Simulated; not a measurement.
**KMgSb: what symmetry allows forces and stress to be**

```
CELL_PARAMETERS angstrom
4.95328 -0.24825 -0.28872
-0.24825 4.95328 -0.28872
-0.49212 -0.49212 8.75957
ATOMIC_POSITIONS crystal
K 0.48569 0.98569 0.63763
K 0.02682 0.52682 0.33687
Mg 0.99185 0.98959 0.01084
Mg 0.48959 0.49185 0.01084
Sb 0.48885 0.98885 0.18882
Sb 0.01720 0.51720 0.81500
```

Level of theory: DFT PBE, scalar-relativistic, plane waves, PAW.

Cutoff 420 eV; k points 6×6×4 on the computed 6-atom cell (Γ-centred); Gaussian smearing, width 0.02 eV; no spin polarisation.

This distorted cell has space group Cm, with 2 operations.

Question: Without a calculation: in which directions can each atom feel a force?

Answer: A force must be left unchanged by every operation that keeps its atom in place, so it lies in the space that those operations leave fixed. Atoms that the group maps onto each other feel forces of one size.
| atom | site symmetry | operations at the site | equivalent to atom | allowed force (Cartesian) |
| --- | --- | --- | --- | --- |
| K1 | m | 2 | 1 | in the plane normal to (0.71, -0.71, 0.00) |
| K2 | m | 2 | 2 | in the plane normal to (0.71, -0.71, 0.00) |
| Mg3 | 1 | 1 | 3 | any direction |
| Mg4 | 1 | 1 | 3 | any direction |
| Sb5 | m | 2 | 5 | in the plane normal to (0.71, -0.71, 0.00) |
| Sb6 | m | 2 | 6 | in the plane normal to (0.71, -0.71, 0.00) |

That leaves 11 independent force components of 18, tied by 2 conditions that the forces sum to zero, so 9 remain. A relaxation in this cell that keeps the symmetry moves the atoms in these directions alone.

Question: And the stress tensor?

Answer: It must be invariant under the point group, which leaves 4 independent components: xx = yy, yz = xz.

Question: Do the computed values obey this?

Answer: Yes. Forces (eV/Å):
```
K1   0.108  0.108  0.230
K2  -0.124 -0.124  0.086
Mg3 -0.369  0.382 -0.336
Mg4  0.382 -0.369 -0.336
Sb5  0.785  0.785  0.703
Sb6 -0.783 -0.783 -0.346
```

Stress (GPa, compression positive, xx yy zz yz xz xy): -0.42 -0.42 -0.19 2.53 2.53 1.17. The program imposes the same operations on density, forces and stress, so this confirms the analysis and is no independent test of the calculation.

Cost: the PBE single point behind this (6 atoms in its input) took 50 s (wall time) on one thread (processor not recorded). Command: `dft run input.yaml --threads 1 --pin off --max-ram 1331MiB --backend cpu --events-out ev --progress --plain --runs-dir out`. The program was a development build.
